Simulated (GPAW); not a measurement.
The system is HfCdO3.

```
Hf Cd O
1.0
     4.09811    0.00000    0.00000
     0.00000    4.09811    0.00000
     0.00000    0.00000    4.09811
Hf Cd O
1 1 3
Cartesian
  2.0491 2.0491 2.0491
  0.0000 0.0000 0.0000
  0.0000 2.0491 2.0491
  2.0491 0.0000 2.0491
  2.0491 2.0491 0.0000
```

The cell comes from a database or a generator and needn't be the stable form of this composition.

Base run:

| Item | Value |
| --- | --- |
| Program | GPAW 26.7.0 |
| Functional | PBEsol |
| Potentials or basis | PAW data sets generated in the run's folder for this functional |
| Cutoff | 800 eV |
| Basis | pw |
| k mesh | 7 × 7 × 7 |
| Occupations | gaussian, width 0.1 eV |
| Spin | no spin polarisation |

Its results: pressure -3.4 GPa.

Task: The run is repeated on the same cell with these changes: functional from PBEsol to BLYP; occupations from gaussian, width 0.1 eV to fermi-dirac, width 0.02 eV. What comes out?

Result: Pressure 5.3 GPa.

Not every run made on this cell is shown here.

Wall time of the runs with 5 atoms in the input: PBEsol single point, 49 s; BLYP band structure, 2.9 min. They ran on one thread of Arm Neoverse V2. The times give a sense of scale, and aren't a controlled comparison. The hosts were shared, so the times are rough.
